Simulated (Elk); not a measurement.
**Deep levels in TaRu**

```
Ta Ru
1.0
     3.04096    0.00000    0.00000
     0.00000    3.04096    0.00000
     0.00000    0.00000    3.40983
Ta Ru
1 1
Cartesian
  1.5205 1.5205 1.7049
  0.0000 0.0000 0.0000
```

Atoms are numbered in the order listed.

Structure from Materials Project entry mp-1601 (possibly hypothetical), not relaxed further.

Spin polarisation is left out, and whether a magnetic state lies lower isn't shown here.

These are results of DFT, PBE, all-electron APW+lo, Dirac cores, scalar-relativistic bands (Elk 11.2.3 with local patches), not measurements.

Sampling and basis: a Γ-centred 11×11×10 k mesh, Fermi–Dirac smearing of 0.0816 eV, R·Kmax = 8 on the mean sphere radius, lmax = 10, no spin polarisation; no run of a second program bears this one out, and levels, gaps and moments can depend on Elk's basis and start.

Levels are Kohn–Sham eigenvalues in eV below the Fermi level. Cores are solved by the Dirac equation on point nuclei, without Breit or QED terms; the bands are scalar-relativistic. These are initial-state values: measured binding energies are usually larger (except deep s levels of the heaviest atoms), while splittings and shifts carry over better.

Ru2 (sphere radius 2.30 bohr, 42.09 e inside): 1s 21923.2, 2s 3148.8, 2p1/2 2909.2, 2p3/2 2778.3, 3s 551.89, 3p1/2 458.96, 3p3/2 436.74, 3d3/2 272.33, 3d5/2 268.00

**Question.** List the core levels of Ta1.

**Answer.** 1s 67276.1, 2s 11547.6, 2p1/2 11034.5, 2p3/2 9764.2, 3s 2641.9, 3p1/2 2414.2, 3p3/2 2140.7, 3d3/2 1756.81, 3d5/2 1697.24, 4s 535.15, 4p1/2 441.31, 4p3/2 378.33, 4d3/2 224.29, 4d5/2 212.73.

**Question.** What are the spin–orbit splittings of the core shells of Ru2?

**Answer.** 2p 130.9 eV, 3p 22.2 eV, 3d 4.3 eV.

Shifts from these values (positive: deeper below the Fermi level) under changes of the run:

```
               change  Ta1 1s (eV)  Ta1 4d5/2 (eV)  Ru2 1s (eV)  Ru2 3d5/2 (eV)
    functional PBEsol       -25.19           -0.24       -13.08            0.00
volume scaled by 0.97        -0.08           -0.07         0.00           +0.01
```

Cost: 3 timed runs behind this (inputs of 2 atoms) took 49 to 84 s of wall time each, on one thread of Intel Xeon 6975P-C (Granite Rapids), where recorded. Some hosts were shared, so the times are rough.
